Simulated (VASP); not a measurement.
# Find the fault: ZrC, energy along a vibration (SMASS = -2)

ZrC, I4mm (no. 107), 2 atoms in the cell. PBE, energy along a line of displacements; PAW potentials Zr_sv, C (PBE set).

The run ends normally, but its results are wrong: harmonic frequency 12.11 in place of 11.78 THz.

The input:

INCAR:
```
GGA      = PE             # functional
PREC     = Accurate       # precision mode
ENCUT    = 520            # plane-wave cutoff, eV
EDIFF    = 0.1            # SCF threshold, eV
ALGO     = Normal         # electronic algorithm
LREAL    = False          # projectors in reciprocal space
LASPH    = True           # aspherical terms in the spheres
ISMEAR   = 1              # smearing method
SIGMA    = 0.15           # smearing width, eV
ISYM     = 0            
LWAVE    = False          # write WAVECAR
LCHARG   = False          # write CHGCAR
IBRION   = 0              # ionic algorithm
SMASS    = -2           
POTIM    = 1              # step
NSW      = 9              # ionic steps
KPAR     = 2             
```

KPOINTS:
```
Automatic mesh
0
Gamma
  7 7 7
  0 0 0
```

POSCAR:
```
ZrC
1.0
    0.0000000000      2.3650000000      2.3650000000
    2.3650000000      0.0000000000      2.3650000000
    2.3650000000      2.3650000000      0.0000000000
Zr C
1 1
Direct
    0.5019678004      0.4980321996      0.4980321996
   -0.0149455188      0.0149455188      0.0149455188

    0.0023269240   0.0000000000   0.0000000000
   -0.0176730760   0.0000000000   0.0000000000
```

Commands:
```
cat potpaw_PBE.64/Zr_sv/POTCAR potpaw_PBE.64/C/POTCAR > POTCAR
mpirun -np 2 vasp_std > vasp.out
```

## Answer

Cause: electronic threshold far too loose.

Changes that mend it:
```
- EDIFF = 0.1
+ EDIFF = 1e-07
+ NELMIN = 4
```

The working inputs serve as the yardstick here. Their own meshes and cutoffs needn't be converged.

Cost: 3 timed runs behind this (inputs of 2 atoms) took 32 s to 1.7 h of wall time each, on 2 MPI ranks of Intel Xeon 6975P-C (Granite Rapids). Of these: PBE relaxation, 1.7 h. The hosts were shared with other jobs, which can slow a run.
